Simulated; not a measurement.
A relaxation computed with an electronic-structure code, from input to last step.

```yaml
crystal:
  lattice:
    - [5.851554169, 0.0, 0.0]
    - [0.0, 2.6540800951, 2.5872168271]
    - [0.0, -2.6540800951, 2.5872168271]
  atoms:
    - { symbol: Li, position: [0.5, 0.5090311767, 0.5090311767] }
    - { symbol: Li, position: [0.0, 0.5090311767, 0.5090311767] }
    - { symbol: H, position: [0.25, 0.1092868321, 0.9876040701] }
    - { symbol: H, position: [0.75, 0.9876040701, 0.1092868321] }
    - { symbol: S, position: [0.75, 1.0066307711, 0.4724159731] }
    - { symbol: S, position: [0.25, 0.4724159731, 1.0066307711] }
basis:
  ecutwfc: 420
kpoints:
  mp_grid: { grid: [4, 6, 6] }
hamiltonian:
  xc: pbesol
scf:
  occupations: { method: gaussian, width: 0.02 }
output:
  forces: true
  stress: true
  eigenvalues: true
relax:
  adjacent_minimum: "off"
  f_tol: 0.01
  max_steps: 30
  cell: { stress_tol: 0.1, fix: [volume] }
```

```bash
dft run input.yaml --threads 1 --pin off --max-ram 2560MiB --backend cpu --events-out ev --progress --plain --runs-dir out
```

Computed with DFT PBEsol, scalar-relativistic, plane waves, PAW.

The volume is held at 0.88 times that of the relaxed cell.

Of 10 frames 9 are shown, positions in Å and forces in eV/Å; the SCF threshold varies from step to step. Steps run on the plane waves of an earlier cell, with a Pulay correction in the pressure. The basis is chosen afresh for the last frame, the zero of the energies, and at times for earlier ones too; energy and pressure can step there, also at an unchanged geometry. Where two frames share a geometry here, they differ by under 2 meV/atom and 0.3 GPa. The mark taken_back stands on steps that the optimiser undid.

```xyz
6
Lattice="5.8516 0.0000 0.0000 0.0000 2.6541 2.5872 0.0000 -2.6541 2.5872" Properties=species:S:1:pos:R:3:forces:R:3 pbc="T T T" step=1 free_energy_over_end_meV_per_atom=1.96 pressure_GPa=4.47
Li    2.9258    0.0000    2.6339    0.0000    0.0000    0.0092
Li    0.0000    0.0000    2.6339    0.0000    0.0000    0.0092
H     1.4629   -2.3311    2.8379    0.0000   -0.2431   -0.2703
H     4.3887    2.3311    2.8379    0.0000    0.2431   -0.2703
S     4.3887    1.4178    3.8266    0.0000   -0.2282    0.2611
S     1.4629   -1.4178    3.8266    0.0000    0.2282    0.2611
6
Lattice="5.8498 0.0000 0.0000 0.0000 2.6591 2.5831 0.0000 -2.6591 2.5831" Properties=species:S:1:pos:R:3:forces:R:3 pbc="T T T" step=2 free_energy_over_end_meV_per_atom=1.16 pressure_GPa=4.08
Li    2.9249    0.0000    2.6381    0.0000    0.0000    0.0032
Li    0.0000    0.0000    2.6381    0.0000    0.0000    0.0032
H     1.4624   -2.3394    2.8226    0.0000   -0.1016   -0.1196
H     4.3873    2.3394    2.8226    0.0000    0.1016   -0.1196
S     4.3873    1.4262    3.8230    0.0000   -0.0985    0.1164
S     1.4624   -1.4262    3.8230    0.0000    0.0985    0.1164
6
Lattice="5.8524 0.0000 0.0000 0.0000 2.6685 2.5729 0.0000 -2.6685 2.5729" Properties=species:S:1:pos:R:3:forces:R:3 pbc="T T T" step=3 free_energy_over_end_meV_per_atom=0.88 pressure_GPa=3.76
Li    2.9262    0.0000    2.6370    0.0000    0.0000   -0.0027
Li    0.0000    0.0000    2.6370    0.0000    0.0000   -0.0027
H     1.4631   -2.3389    2.7963    0.0000    0.0098    0.0018
H     4.3893    2.3389    2.7963    0.0000   -0.0098    0.0018
S     4.3893    1.4336    3.8136    0.0000    0.0091    0.0009
S     1.4631   -1.4336    3.8136    0.0000   -0.0091    0.0009
6
Lattice="5.8572 0.0000 0.0000 0.0000 2.6781 2.5616 0.0000 -2.6781 2.5616" Properties=species:S:1:pos:R:3:forces:R:3 pbc="T T T" step=4 free_energy_over_end_meV_per_atom=0.78 pressure_GPa=3.68
Li    2.9286    0.0000    2.6314    0.0000    0.0000   -0.0044
Li    0.0000    0.0000    2.6314    0.0000    0.0000   -0.0044
H     1.4643   -2.3320    2.7726    0.0000    0.0344    0.0303
H     4.3929    2.3320    2.7726    0.0000   -0.0344    0.0303
S     4.3929    1.4381    3.8023    0.0000    0.0352   -0.0259
S     1.4643   -1.4381    3.8023    0.0000   -0.0352   -0.0259
6
Lattice="5.9119 0.0000 0.0000 0.0000 2.7845 2.4409 0.0000 -2.7845 2.4409" Properties=species:S:1:pos:R:3:forces:R:3 pbc="T T T" step=5 free_energy_over_end_meV_per_atom=1.34 pressure_GPa=2.90 taken_back
Li    2.9559    0.0000    2.5656    0.0000    0.0000   -0.0203
Li    0.0000    0.0000    2.5656    0.0000    0.0000   -0.0203
H     1.4780   -2.2595    2.5320    0.0000    0.1196    0.2646
H     4.4339    2.2595    2.5320    0.0000   -0.1196    0.2646
S     4.4339    1.4919    3.6749    0.0000    0.1137   -0.2443
S     1.4780   -1.4919    3.6749    0.0000   -0.1137   -0.2443
6
Lattice="5.8966 0.0000 0.0000 0.0000 2.7055 2.5186 0.0000 -2.7055 2.5186" Properties=species:S:1:pos:R:3:forces:R:3 pbc="T T T" step=6 free_energy_over_end_meV_per_atom=0.44 pressure_GPa=3.65
Li    2.9483    0.0000    2.6018    0.0000    0.0000   -0.0019
Li    0.0000    0.0000    2.6018    0.0000    0.0000   -0.0019
H     1.4742   -2.3183    2.6985    0.0000    0.0218    0.0120
H     4.4225    2.3183    2.6985    0.0000   -0.0218    0.0120
S     4.4225    1.4529    3.7516    0.0000    0.0190   -0.0101
S     1.4742   -1.4529    3.7516    0.0000   -0.0190   -0.0101
6
Lattice="5.9301 0.0000 0.0000 0.0000 2.7578 2.4569 0.0000 -2.7578 2.4569" Properties=species:S:1:pos:R:3:forces:R:3 pbc="T T T" step=7 free_energy_over_end_meV_per_atom=0.10 pressure_GPa=3.57
Li    2.9651    0.0000    2.5590    0.0000    0.0000   -0.0002
Li    0.0000    0.0000    2.5590    0.0000    0.0000   -0.0002
H     1.4825   -2.2941    2.5902    0.0000   -0.0094   -0.0081
H     4.4476    2.2941    2.5902    0.0000    0.0094   -0.0081
S     4.4476    1.4777    3.6809    0.0000   -0.0163    0.0083
S     1.4825   -1.4777    3.6809    0.0000    0.0163    0.0083
6
Lattice="5.9285 0.0000 0.0000 0.0000 2.7685 2.4481 0.0000 -2.7685 2.4481" Properties=species:S:1:pos:R:3:forces:R:3 pbc="T T T" step=8 free_energy_over_end_meV_per_atom=0.09 pressure_GPa=3.55
Li    2.9643    0.0000    2.5497    0.0000    0.0000   -0.0062
Li    0.0000    0.0000    2.5497    0.0000    0.0000   -0.0062
H     1.4821   -2.2887    2.5777    0.0000   -0.0076   -0.0056
H     4.4464    2.2887    2.5777    0.0000    0.0076   -0.0056
S     4.4464    1.4756    3.6712    0.0000    0.0036    0.0118
S     1.4821   -1.4756    3.6712    0.0000   -0.0036    0.0118
6
Lattice="5.9245 0.0000 0.0000 0.0000 2.7694 2.4489 0.0000 -2.7694 2.4489" Properties=species:S:1:pos:R:3:forces:R:3 pbc="T T T" step=10 free_energy_over_end_meV_per_atom=0.00 pressure_GPa=3.54
Li    2.9623    0.0000    2.5493    0.0000    0.0000    0.0030
Li    0.0000    0.0000    2.5493    0.0000    0.0000    0.0030
H     1.4811   -2.2956    2.5804    0.0000    0.0008    0.0010
H     4.4434    2.2956    2.5804    0.0000   -0.0008    0.0010
S     4.4434    1.4792    3.6718    0.0000   -0.0015   -0.0041
S     1.4811   -1.4792    3.6718    0.0000    0.0015   -0.0041
```

It took 26 s on 1 thread of Intel(R) Xeon(R) 6975P-C (Granite Rapids) (shared host), peak memory 0.42 GiB.